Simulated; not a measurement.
# Si: what 6 defects on Si sites do to their neighbours

Host: Si (diamond type, Fd-3m), a cell from the COD. Each run holds one defect in a supercell and relaxes the ions at the host's lattice; DFT with the program (plane waves and PAW, scalar-relativistic, PBE). Charged cells have a uniform background.

```
   defect  cell charge  atoms in the cell  neighbours in the host (Å)  after relaxing (Å)  change (%)  gap on the mesh (eV)
 B for Si           -1                 54                4 Si at 2.35                2.09       -11.0                   0.6
 B for Si            0                 54                4 Si at 2.35                2.09       -11.1                  none
 P for Si            0                 54                4 Si at 2.35                2.35        +0.0                  none
 S for Si           +2                 54                4 Si at 2.35                   ?           ?                     ?
Ga for Si           -1                 54                4 Si at 2.35                2.36        +0.5                   0.5
Sb for Si           +1                 54                4 Si at 2.35                2.55        +8.2                   0.6
```

**Question.** Estimate the withheld values for S for Si (+2).

**Answer.** after relaxing (Å): 2.43; change (%): +3.5; gap on the mesh (eV): none. The neighbours move outwards for S for Si (+2) and Sb for Si (+1). They move inwards for B for Si (-1) and B for Si (0). The widest shell is that of Sb for Si (+1) (+8.2 %), the tightest that of B for Si (0) (-11.1 %). Over the substituted atoms the rank correlation of the mean distance with the covalent radius of the new atom is 0.81; the charge of the cells differs too.

A straight line through the other 5 rows, mean distance = 1.436 + 0.796 × covalent radius (rms miss 0.04 Å), gives 2.27 Å for covalent radius = 1.05, inside the range of the rows; the run gives 2.43 Å, 0.16 Å above it.

The perfect cells hold 54 atoms, so the defects feel their images. No gap above 0.1 eV remains in the cells of B for Si (0), P for Si and S for Si (+2), so the state there may be spread over the cell or only partly filled; the count of electrons, a small gap of the host in PBE or the small cell can cause that. The atoms started on their sites, so minima off the site may be missed. Runs in which the defect rebuilt its surroundings (a neighbour moved by more than 0.75 Å, or the shell split) are left out, so the table shows the tamer cases.

Timing: 6 timed runs behind this (inputs of 54 atoms) took 24 s to 2.3 min of wall time each (median 75 s), on 4 threads of various AMD EPYC and Intel Xeon processors. Launch command: `dft run input.yaml --threads 4 --pin off --max-ram 8192MiB --backend cpu --events-out ev --progress --plain --runs-dir out`. The machines were shared, and the program was a development build.
